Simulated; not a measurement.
The system is ZrPRu.

```xyz
9
Lattice="6.4544 0.0000 0.0000 -3.2272 5.5897 0.0000 0.0000 0.0000 3.8010" Properties=species:S:1:pos:R:3 pbc="T T T"
Ru   -0.7887    1.3661    1.9005
Ru    1.5774    0.0000    1.9005
Ru    2.4385    4.2236    1.9005
Zr   -1.8849    3.2648    0.0000
Zr    3.7698    0.0000    0.0000
Zr    1.3423    2.3249    0.0000
P     0.0000    0.0000    0.0000
P     0.0000    3.7264    1.9005
P     3.2272    1.8632    1.9005
```

The cell is a database's computed one.

- Program: an electronic-structure code
- Task: relaxation of cell and atoms
- Functional: PBEsol
- Potentials or basis: built-in PAW
- Cutoff: 420 eV (not typed: the program's choice for these potentials)
- k mesh: 5 × 5 × 7
- Occupations: fermi-dirac, width 0.05 eV
- Spin: no spin polarisation
- Hubbard terms: Ru d U = 2 eV, Zr d U = 2 eV

At the start: volume 15.24 Å³/atom.

How do energy, volume and symmetry change on relaxing?

It ends after 7 steps and the volume is 15.02 Å³/atom (-1.4 %); space group P-62m (No. 189, to 0.05 Å).

Step by step:
| step | energy change (eV) | largest force (eV/Å) | volume (Å³) |
| --- | --- | --- | --- |
| 1 | 0.0000 | 0.1480 | 137.13 |
| 2 | -0.0078 | 0.0646 | 133.41 |
| 3 | -0.0240 | 0.0864 | 135.14 |
| 4 | -0.0243 | 0.0050 | 135.17 |
| 5 | -0.0246 | 0.0058 | 135.12 |
| 6 | -0.0246 | 0.0068 | 135.16 |
| 7 | -0.0241 | 0.0068 | 135.16 |

Final structure:
```cif
data_structure
_symmetry_space_group_name_H-M 'P 1'
_symmetry_Int_Tables_number 1
_cell_length_a 6.4082
_cell_length_b 6.4082
_cell_length_c 3.8004
_cell_angle_alpha 90.000
_cell_angle_beta 90.000
_cell_angle_gamma 120.000
_cell_volume 135.16
loop_
_atom_site_label
_atom_site_type_symbol
_atom_site_fract_x
_atom_site_fract_y
_atom_site_fract_z
_atom_site_occupancy
Ru1 Ru 0.00000 0.24582 0.50000 1
Ru2 Ru 0.24582 0.00000 0.50000 1
Ru3 Ru 0.75418 0.75418 0.50000 1
Zr1 Zr 0.00000 0.58263 0.00000 1
Zr2 Zr 0.58263 0.00000 0.00000 1
Zr3 Zr 0.41737 0.41737 0.00000 1
P1 P 0.00000 0.00000 0.00000 1
P2 P 0.33333 0.66667 0.50000 1
P3 P 0.66667 0.33333 0.50000 1
```

Caveat: the plane-wave basis is chosen anew once the cell has moved, so the energies of steps on either side of that aren't comparable; U without spin polarisation on a metal has little footing; the PAW data sets come from PBE, with cores solved anew for the run's functional, which leaves a small shift of forces and pressure; the U is typed as a test and isn't derived for this compound.

Time and hardware: the PBEsol+U cell relaxation behind this (9 atoms in its input) took 33 s of wall time on 4 threads of Arm Neoverse V2, with a peak memory of 0.66 GiB. The command was `dft run input.yaml --threads 4 --pin off --max-ram 11264MiB --backend cpu --events-out ev --progress --plain --runs-dir out`. The host was shared with other jobs. The program was a development build.
